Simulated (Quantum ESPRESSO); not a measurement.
# TiW (Cmmm) in Quantum ESPRESSO: notebook

The runs below take TiW through phonons, with PBEsol.

Program: Quantum ESPRESSO 7.5. These are calculated values, not measurements. Logs are shortened: lines on timing, memory, paths and dates and some standing lists are left out, and cuts for length are marked.

### Step 1. The crystal as given

The structure is orthorhombic, space group Cmmm (No. 65). Conventional cell: a = 3.187 Å, b = 4.509 Å, c = 4.468 Å, α = 90.00°, β = 90.00°, γ = 90.00°. W (site symmetry mmm) has 4 Ti at 2.74 Å and 4 W at 2.76 Å as nearest neighbours. Ti (site symmetry mmm) has 4 W at 2.74 Å and 4 Ti at 2.76 Å as nearest neighbours.

The cell comes from a database or a generator and needn't be the stable form of this composition.

### Step 2. Phonons, PBEsol, target pressure 20 GPa, at which the enthalpy is minimised

Input file pw.in:

```
&CONTROL
  calculation = 'scf'
  prefix = 'pwscf'
  outdir = './tmp'
  pseudo_dir = './pseudo'
  tprnfor = .true.
  tstress = .true.
  disk_io = 'low'
/
&SYSTEM
  ibrav = 0
  celldm(1) = 8
  nat = 2
  ntyp = 2
  ecutwfc = 56
  ecutrho = 448
  nbnd = 20
  occupations = 'smearing'
  smearing = 'mv'
  degauss = 0.01469973
/
&ELECTRONS
  conv_thr = 4d-10
  electron_maxstep = 120
  mixing_beta = 0.5
/
ATOMIC_SPECIES
W    183.8400 w_pbesol_v1.2.uspp.F.UPF
Ti    47.8670 ti_pbesol_v1.4.uspp.F.UPF
CELL_PARAMETERS alat
  0.3764630229636  -0.5325801764150   0.0000000000000
  0.3764630229636   0.5325801764150   0.0000000000000
  0.0000000000000   0.0000000000000   1.0554396311246
ATOMIC_POSITIONS crystal
W      0.5000000000    0.5000000000    0.5000000000
Ti     0.0000000000    0.0000000000    0.0000000000
K_POINTS automatic
7 7 4 0 0 0
```

Input file relax.in:

```
&CONTROL
  calculation = 'vc-relax'
  prefix = 'pwscf'
  outdir = './tmp'
  pseudo_dir = './pseudo'
  tprnfor = .true.
  tstress = .true.
  disk_io = 'low'
  nstep = 40
  forc_conv_thr = 0.0001
  etot_conv_thr = 1d-06
/
&SYSTEM
  ibrav = 0
  celldm(1) = 8
  nat = 2
  ntyp = 2
  ecutwfc = 56
  ecutrho = 448
  nbnd = 20
  occupations = 'smearing'
  smearing = 'mv'
  degauss = 0.01469973
/
&ELECTRONS
  conv_thr = 4d-10
  electron_maxstep = 120
  mixing_beta = 0.5
/
&IONS
  ion_dynamics = 'bfgs'
/
&CELL
  cell_dynamics = 'bfgs'
  press = 200
  press_conv_thr = 0.2
/
ATOMIC_SPECIES
W    183.8400 w_pbesol_v1.2.uspp.F.UPF
Ti    47.8670 ti_pbesol_v1.4.uspp.F.UPF
CELL_PARAMETERS alat
  0.3764630229636  -0.5325801764150   0.0000000000000
  0.3764630229636   0.5325801764150   0.0000000000000
  0.0000000000000   0.0000000000000   1.0554396311246
ATOMIC_POSITIONS crystal
W      0.5000000000    0.5000000000    0.5000000000
Ti     0.0000000000    0.0000000000    0.0000000000
K_POINTS automatic
7 7 4 0 0 0
```

Input file scf2.in:

```
&CONTROL
  calculation = 'scf'
  prefix = 'pwscf'
  outdir = './tmp'
  pseudo_dir = './pseudo'
  tprnfor = .true.
  tstress = .true.
  disk_io = 'low'
/
&SYSTEM
  ibrav = 0
  celldm(1) = 8
  nat = 2
  ntyp = 2
  ecutwfc = 56
  ecutrho = 448
  nbnd = 20
  occupations = 'smearing'
  smearing = 'mv'
  degauss = 0.01469973
/
&ELECTRONS
  conv_thr = 1d-13
  electron_maxstep = 120
  mixing_beta = 0.5
  startingpot = 'file'
  startingwfc = 'file'
/
ATOMIC_SPECIES
W    183.8400 w_pbesol_v1.2.uspp.F.UPF
Ti    47.8670 ti_pbesol_v1.4.uspp.F.UPF
CELL_PARAMETERS alat
  0.3577806323650  -0.5244077312286   0.0000000000000
  0.3577806323650   0.5244077312286   0.0000000000000
  0.0000000000000   0.0000000000000   1.0099622392573
ATOMIC_POSITIONS crystal
W      0.5000000000    0.5000000000    0.5000000000
Ti     0.0000000000    0.0000000000    0.0000000000
K_POINTS automatic
7 7 4 0 0 0
```

Input file ph.in:

```
phonons of TiW
&INPUTPH
  prefix = 'pwscf'
  outdir = './tmp'
  tr2_ph = 1d-18
  fildyn = 'dyn'
  niter_ph = 90
  alpha_mix(1) = 0.4
/
0.0000000000 0.0000000000 0.0000000000
```

Input file dynmat.in:

```
&INPUT
  fildyn = 'dyn'
  asr = 'crystal'
  filout = 'dynmat.disp'
  fileig = 'dynmat.eig'
/
```

Potentials or basis: GBRV 1.5 PBEsol.

On the command line:

```
OMP_NUM_THREADS=1 pw.x -in pw.in > pw.out
OMP_NUM_THREADS=1 pw.x -in relax.in > relax.out
OMP_NUM_THREADS=1 pw.x -in scf2.in > scf2.out
OMP_NUM_THREADS=1 ph.x -in ph.in > ph.out
OMP_NUM_THREADS=1 dynmat.x -in dynmat.in > dynmat.out
```

pw.out:

```text
This program is part of the open-source Quantum ESPRESSO suite
     for quantum simulation of materials; please cite
[... 9 lines left out ...]
     --------------------
     sticks:   dense  smooth     PW     G-vecs:    dense   smooth      PW
     Sum         917     467    143                34745    12243    2161

     Using Slab Decomposition

     bravais-lattice index     =            0
     lattice parameter (alat)  =       8.0000  a.u.
     unit-cell volume          =     216.6909 (a.u.)^3
     number of atoms/cell      =            2
     number of atomic types    =            2
     number of electrons       =        26.00
     number of Kohn-Sham states=           20
     kinetic-energy cutoff     =      56.0000  Ry
     charge density cutoff     =     448.0000  Ry
     scf convergence threshold =      4.0E-10
     mixing beta               =       0.5000
     number of iterations used =            8  plain     mixing
     Exchange-correlation= SLA  PW   PSX  PSC
                           (   1   4  10   8   0   0   0)

     celldm(1)=   8.000000  celldm(2)=   0.000000  celldm(3)=   0.000000
     celldm(4)=   0.000000  celldm(5)=   0.000000  celldm(6)=   0.000000

     crystal axes: (cart. coord. in units of alat)
               a(1) = (   0.376463  -0.532580   0.000000 )
               a(2) = (   0.376463   0.532580   0.000000 )
               a(3) = (   0.000000   0.000000   1.055440 )

     reciprocal axes: (cart. coord. in units 2 pi/alat)
               b(1) = (  1.328152 -0.938826  0.000000 )
               b(2) = (  1.328152  0.938826 -0.000000 )
               b(3) = ( -0.000000  0.000000  0.947472 )

     PseudoPot. # 1 for W  read from file:
     w_pbesol_v1.2.uspp.F.UPF
     Pseudo is Ultrasoft + core correction, Zval = 14.0
     Generated by new atomic code, or converted to UPF format
     Using radial grid of  923 points,  8 beta functions with:
                l(1) =   0
                l(2) =   0
                l(3) =   0
                l(4) =   1
                l(5) =   1
                l(6) =   2
                l(7) =   2
                l(8) =   3
     Q(r) pseudized with  6 coefficients,  rinner =    1.350   1.350   1.350
                                                       1.350   1.350   1.350
                                                       1.350

     PseudoPot. # 2 for Ti read from file:
     ti_pbesol_v1.4.uspp.F.UPF
     Pseudo is Ultrasoft + core correction, Zval = 12.0
     Generated by new atomic code, or converted to UPF format
     Using radial grid of  851 points,  6 beta functions with:
                l(1) =   0
                l(2) =   0
                l(3) =   1
                l(4) =   1
                l(5) =   2
                l(6) =   2
     Q(r) pseudized with  6 coefficients,  rinner =    1.000   1.000   1.000
                                                       1.000   1.000

     atomic species   valence    mass     pseudopotential
     W                14.00   183.84000     W ( 1.00)
     Ti               12.00    47.86700     Ti( 1.00)

      8 Sym. Ops., with inversion, found

   Cartesian axes

     site n.     atom                  positions (alat units)
         1        W      tau(   1) = (   0.3764630   0.0000000   0.5277198  )
         2        Ti     tau(   2) = (   0.0000000   0.0000000   0.0000000  )

     number of k points=    48  Marzari-Vanderbilt smearing, width (Ry)=  0.0147
                       cart. coord. in units 2pi/alat
        k(    1) = (   0.0000000   0.0000000   0.0000000), wk =   0.0102041
        k(    2) = (   0.0000000   0.0000000   0.2368681), wk =   0.0204082
        k(    3) = (   0.0000000   0.0000000  -0.4737362), wk =   0.0102041
        k(    4) = (   0.1897360   0.1341180   0.0000000), wk =   0.0408163
        k(    5) = (   0.1897360   0.1341180   0.2368681), wk =   0.0816327
        k(    6) = (   0.1897360   0.1341180  -0.4737362), wk =   0.0408163
[... 40 lines left out ...]
        k(   47) = (  -0.0000000  -0.8047078   0.2368681), wk =   0.0408163
        k(   48) = (  -0.0000000  -0.8047078  -0.4737362), wk =   0.0204082

     Dense  grid:    34745 G-vectors     FFT dimensions: (  36,  36,  60)

     Smooth grid:    12243 G-vectors     FFT dimensions: (  25,  25,  45)

     Check: negative core charge=   -0.000002

     Initial potential from superposition of free atoms

     starting charge      24.8996, renormalised to      26.0000

     negative rho (up, down):  6.645E-02 0.000E+00
     Starting wfcs are   23 randomized atomic wfcs

     Self-consistent Calculation

     iteration #  1     ecut=    56.00 Ry     beta= 0.50
     Davidson diagonalization with overlap
     ethr =  1.00E-02,  avg # of iterations =  2.5

     negative rho (up, down):  6.355E-02 0.000E+00

     total energy              =    -275.57083359 Ry
     estimated scf accuracy    <       4.55433859 Ry

     iteration #  2     ecut=    56.00 Ry     beta= 0.50
     Davidson diagonalization with overlap
     ethr =  1.00E-02,  avg # of iterations =  3.7

     negative rho (up, down):  6.679E-02 0.000E+00

     total energy              =    -277.58874882 Ry
     estimated scf accuracy    <      13.30103587 Ry

     iteration #  3     ecut=    56.00 Ry     beta= 0.50
     Davidson diagonalization with overlap
     ethr =  1.00E-02,  avg # of iterations =  2.4

     negative rho (up, down):  6.684E-02 0.000E+00

     total energy              =    -278.50590250 Ry
     estimated scf accuracy    <       1.67839422 Ry

     iteration #  4     ecut=    56.00 Ry     beta= 0.50
     Davidson diagonalization with overlap
     ethr =  6.46E-03,  avg # of iterations =  1.0

     negative rho (up, down):  6.714E-02 0.000E+00

     total energy              =    -278.35533916 Ry
     estimated scf accuracy    <       2.15687878 Ry

     iteration #  5     ecut=    56.00 Ry     beta= 0.50
     Davidson diagonalization with overlap
     ethr =  6.46E-03,  avg # of iterations =  1.2

     negative rho (up, down):  6.765E-02 0.000E+00

     total energy              =    -278.06936294 Ry
     estimated scf accuracy    <       1.35640460 Ry
[... 73 lines left out ...]
     iteration # 14     ecut=    56.00 Ry     beta= 0.50
     Davidson diagonalization with overlap
     ethr =  2.44E-08,  avg # of iterations =  2.0

     negative rho (up, down):  6.725E-02 0.000E+00

     total energy              =    -278.19600186 Ry
     estimated scf accuracy    <       0.00000036 Ry

     iteration # 15     ecut=    56.00 Ry     beta= 0.50
     Davidson diagonalization with overlap
     ethr =  1.37E-09,  avg # of iterations =  4.1

     negative rho (up, down):  6.724E-02 0.000E+00

     total energy              =    -278.19600193 Ry
     estimated scf accuracy    <          5.4E-09 Ry

     iteration # 16     ecut=    56.00 Ry     beta= 0.50
     Davidson diagonalization with overlap
     ethr =  2.07E-11,  avg # of iterations =  2.4

     negative rho (up, down):  6.723E-02 0.000E+00

     total energy              =    -278.19600193 Ry
     estimated scf accuracy    <          2.7E-09 Ry

     iteration # 17     ecut=    56.00 Ry     beta= 0.50
     Davidson diagonalization with overlap
     ethr =  1.05E-11,  avg # of iterations =  2.1

     negative rho (up, down):  6.723E-02 0.000E+00

     End of self-consistent calculation

          k = 0.0000 0.0000 0.0000 (  1525 PWs)   bands (ev):

   -55.5173 -38.2169 -19.7960 -19.3857 -19.1914 -14.4861 -14.3217 -14.2229
    10.1653  13.7752  15.7974  18.1658  18.3080  18.5094  19.3468  20.7555
    20.8105  20.8491  21.4333  23.4463

          k = 0.0000 0.0000 0.2369 (  1528 PWs)   bands (ev):

   -55.5172 -38.2178 -19.7748 -19.3838 -19.1914 -14.5248 -14.3264 -14.2228
    10.6938  13.8547  15.9416  17.8979  18.2640  18.4553  18.7321  20.4169
    20.7076  20.8223  21.2686  22.3277

          k = 0.0000 0.0000-0.4737 (  1552 PWs)   bands (ev):

   -55.5172 -38.2187 -19.7532 -19.3818 -19.1913 -14.5637 -14.3312 -14.2228
    11.4387  13.7429  16.1185  16.9639  17.9893  18.2774  20.1785  20.2181
    20.3738  20.4258  20.8791  21.0662

          k = 0.1897 0.1341 0.0000 (  1516 PWs)   bands (ev):

   -55.5057 -38.2003 -19.7681 -19.5000 -19.2559 -14.4835 -14.4113 -14.2615
    10.8279  14.2928  15.9226  17.7446  18.1613  18.4692  18.9043  20.4268
    20.6342  20.8973  21.7340  24.4946

          k = 0.1897 0.1341 0.2369 (  1525 PWs)   bands (ev):

   -55.5057 -38.2010 -19.7530 -19.5008 -19.2557 -14.5129 -14.4085 -14.2619
    11.3288  14.3388  16.0428  17.2783  17.7857  18.2033  19.3566  20.2343
    20.4756  20.9179  21.4634  23.1810

          k = 0.1897 0.1341-0.4737 (  1530 PWs)   bands (ev):

   -55.5056 -38.2016 -19.7373 -19.5022 -19.2554 -14.5382 -14.4097 -14.2625
    12.0822  14.0724  16.2074  16.7278  17.4961  17.9379  19.8951  20.1541
    20.8960  21.0810  21.1554  21.3758

          k = 0.3795 0.2682 0.0000 (  1523 PWs)   bands (ev):

   -55.4797 -38.1626 -19.8468 -19.7045 -19.2967 -14.6690 -14.4783 -14.2853
    12.4211  15.1907  16.2831  16.4459  17.6620  17.7928  20.0633  20.4278
    20.9306  21.2054  21.4070  26.9032

          k = 0.3795 0.2682 0.2369 (  1543 PWs)   bands (ev):

   -55.4797 -38.1628 -19.8530 -19.7026 -19.2975 -14.6606 -14.4794 -14.2835
    12.6920  14.8617  16.1892  16.6848  17.3031  17.9586  20.4434  20.5544
    20.7336  21.0311  21.4868  24.6130
[... 211 lines left out ...]
          k = 1.1384 0.0000 0.2369 (  1529 PWs)   bands (ev):

   -55.4140 -38.0707 -20.1672 -19.8287 -19.5866 -14.8993 -14.6311 -14.4037
    13.9609  14.6436  15.3465  16.5314  17.6099  19.6341  20.4021  21.6607
    22.1085  22.1127  24.9184  26.7352

          k = 1.1384 0.0000-0.4737 (  1544 PWs)   bands (ev):

   -55.4139 -38.0710 -20.1656 -19.8284 -19.5816 -14.9031 -14.6320 -14.4158
    14.3497  15.1770  16.3686  16.6356  17.1035  17.5608  20.5214  20.5753
    21.7631  22.3551  26.4147  26.8004

          k =-0.0000-0.8047 0.0000 (  1534 PWs)   bands (ev):

   -55.4156 -38.0731 -20.1723 -19.7904 -19.6009 -14.8985 -14.5963 -14.3859
    13.2746  14.2342  14.6096  16.2920  18.6917  20.8990  21.3879  21.7717
    22.1315  22.8315  23.2903  26.7356

          k =-0.0000-0.8047 0.2369 (  1537 PWs)   bands (ev):

   -55.4155 -38.0735 -20.1708 -19.7879 -19.5909 -14.9019 -14.6026 -14.4058
    13.6089  14.5437  15.1624  16.8695  17.5995  20.0745  20.9524  21.0356
    22.0314  22.5352  23.3315  24.9570

          k =-0.0000-0.8047-0.4737 (  1538 PWs)   bands (ev):

   -55.4155 -38.0739 -20.1693 -19.7853 -19.5810 -14.9054 -14.6089 -14.4258
    13.9977  15.0208  16.1964  16.4521  18.1137  19.0824  19.0944  19.7370
    22.0197  23.2849  23.5740  24.3995

     the Fermi energy is    17.8175 ev

!    total energy              =    -278.19600193 Ry
     estimated scf accuracy    <          1.4E-10 Ry
     smearing contrib. (-TS)   =      -0.00050210 Ry
     internal energy E=F+TS    =    -278.19549983 Ry

     The total energy is F=E-TS. E is the sum of the following terms:
     one-electron contribution =     -53.12375764 Ry
     hartree contribution      =      39.13511461 Ry
     xc contribution           =     -58.91632183 Ry
     ewald contribution        =    -205.29053497 Ry

     convergence has been achieved in  17 iterations

     negative rho (up, down):  6.723E-02 0.000E+00

     Forces acting on atoms (cartesian axes, Ry/au):

     atom    1 type  1   force =     0.00000000    0.00000000    0.00000000
     atom    2 type  2   force =     0.00000000    0.00000000    0.00000000

     Total force =     0.000000     Total SCF correction =     0.000000

     Computing stress (Cartesian axis) and pressure

     negative rho (up, down):  6.723E-02 0.000E+00
          total   stress  (Ry/bohr**3)                   (kbar)     P=      -54.39
  -0.00051521  -0.00000000   0.00000000          -75.79       -0.00        0.00
  -0.00000000  -0.00021415   0.00000000           -0.00      -31.50        0.00
   0.00000000   0.00000000  -0.00037983            0.00        0.00      -55.87

=------------------------------------------------------------------------------=
   JOB DONE.
=------------------------------------------------------------------------------=
```

It took 12 min on 1 thread of Arm Neoverse V1, shared host; peak memory 0.29 GiB.

Results:

| Property | Result |
| --- | --- |
| Free energy | -3784.9288 eV |
| Relaxed volume | 14.38 Å³/atom |
| Relaxed cell | a = 2.688 Å, b = 2.688 Å, c = 4.276 Å, α = 90.00°, β = 90.00°, γ = 111.39° |
| Space group after relaxing (to 0.05 Å) | Cmmm (No. 65) |
| Pressure after relaxing | 20.0 GPa |
| Band gap on the k mesh | none (metal or under the smearing width) |
| Highest phonon frequency at Γ | 308 cm⁻¹ |

Step by step:
| step | energy change (eV) | largest force (eV/Å) | pressure (GPa) | volume (Å³) |
| --- | --- | --- | --- | --- |
| 1 | 0.0000 | 0.0000 | -5.44 | 32.11 |
| 2 | 0.2234 | 0.0000 | 27.11 | 28.12 |
| 3 | 0.1107 | 0.0000 | 19.22 | 28.87 |
| 4 | 0.1129 | 0.0000 | 19.49 | 28.82 |
| 5 | 0.1207 | 0.0000 | 20.03 | 28.75 |
| 6 | 0.1202 | 0.0000 | 20.00 | 28.75 |
| 7 | 0.1201 | 0.0000 | 20.00 | 28.75 |
| 8 | 0.1202 | 0.0000 | 20.00 | 28.75 |

Final structure:
```
CELL_PARAMETERS angstrom
1.51463 -2.22004 0.00000
1.51463 2.22004 0.00000
0.00000 0.00000 4.27559
ATOMIC_POSITIONS crystal
W 0.50000 0.50000 0.50000
Ti 0.00000 0.00000 0.00000
```

Levels at points of the mesh, in eV from the Fermi level:
| k point | band 10 | band 11 | band 12 | band 13 | band 14 | band 15 | band 16 | band 17 |
| --- | --- | --- | --- | --- | --- | --- | --- | --- |
| (0.00, 0.00, 0.00) | -4.48 | -2.03 | 0.24 | 0.29 | 1.01 | 2.20 | 3.05 | 3.31 |
| (0.00, 0.00, -0.50) | -4.05 | -1.62 | -0.82 | 0.33 | 0.56 | 2.19 | 2.64 | 2.77 |

Phonon frequencies in cm⁻¹ (negative: imaginary):
```
              q point           frequencies
(0.000, 0.000, 0.000)  -7 -7 -7 165 238 308
```

Optical modes at Γ, degenerate ones joined:
```
cm⁻¹  components  symmetry  active in
 165           1       B3u         IR
 239           1       B2u         IR
 308           1       B1u         IR
```

Caveat: the k mesh is coarse; the mesh is thin for the phonons of a metal; the cell is more than 3 GPa from zero pressure, which shifts response properties.

(Continued in part 2 of 2.)
